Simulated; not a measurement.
## Does relaxation matter for the field gradients of SiO2?

Start: an entry of the Crystallography Open Database (COD; perhaps a calculated or model structure), atoms as given.

```cif
data_SiO2
_symmetry_space_group_name_H-M 'I2_12_12_1'
_symmetry_Int_Tables_number 24
_cell_length_a 4.1154
_cell_length_b 4.4201
_cell_length_c 15.5724
_cell_angle_alpha 90.000
_cell_angle_beta 90.000
_cell_angle_gamma 90.000
loop_
_atom_site_label
_atom_site_type_symbol
_atom_site_symmetry_multiplicity
_atom_site_Wyckoff_symbol
_atom_site_fract_x
_atom_site_fract_y
_atom_site_fract_z
Si1 Si 4 c 0.0000 0.2500 0.3113
Si3 Si 4 c 0.5000 0.7500 0.0617
O5 O 8 d 0.7382 0.5694 0.1271
O9 O 4 a 0.8224 0.0000 0.2500
O11 O 4 b 0.7500 0.0531 0.5000
```

One atom of each set is listed; the run and its k-mesh use a cell of 12 atoms with edges of 8.35, 8.35, 8.35 Å.

The numbers come from a DFT calculation (PBE, plane waves and PAW, scalar-relativistic, 420 eV cutoff, Γ-centred 7×7×7 k-points, Fermi–Dirac smearing 0.02 eV).

The largest force at the start is 0.60 eV/Å. Relaxing the ions at fixed cell moves them by 0.024 Å at most (atom 5, O) and 0.017 Å rms.

```
site  moved (Å)               first shell before                first shell after  V_zz before (10²¹ V/m²)  η before
 Si1      0.008               4 O at 1.63–1.65 Å               4 O at 1.63–1.65 Å                     1.25      0.75
 Si3      0.014               4 O at 1.62–1.66 Å               4 O at 1.64–1.66 Å                     4.63      0.07
  O5      0.024  2 Si at 1.62–1.65 Å, angle 121°  2 Si at 1.64–1.65 Å, angle 120°                     8.89      0.64
  O9      0.000       2 Si at 1.63 Å, angle 127°       2 Si at 1.63 Å, angle 127°                     8.83      0.55
 O11      0.014       2 Si at 1.66 Å, angle 117°       2 Si at 1.66 Å, angle 118°                     9.02      0.88
```

(1) How do the gradients change?

Answers

(1) 

```tsv
site	V_zz after	η after	change of V_zz
Si1	1.29	0.50	+0.04
Si3	4.67	0.05	+0.04
O5	8.75	0.69	-0.14
O9	8.74	0.54	-0.09
O11	9.27	0.83	+0.25
```

The largest change of V_zz is on O11, from 9.02 to 9.27. In per cent, |V_zz| changes by +1 to +3 on Si, -2 to +3 on O (all sites that start above 0.5). Where |V_zz| stays above 0.1, η moves most on Si1, from 0.75 to 0.50.

Before: At this cell the principal stresses reach 6 GPa in size with PBE, which can matter for small gradients.
After: At this cell the principal stresses reach 5 GPa in size with PBE, which can matter for small gradients.

Cost: of two timed runs behind this (inputs of 12 atoms), the shorter needed 21 s of wall time and the longer 40 s, on one thread of AMD EPYC 9R45 (Zen 5). Launch command: `dft run input.yaml --threads 1 --pin off --max-ram 3072MiB --backend cpu --events-out ev --progress --plain --runs-dir out`. The hosts were shared with other jobs. The program was a development build.
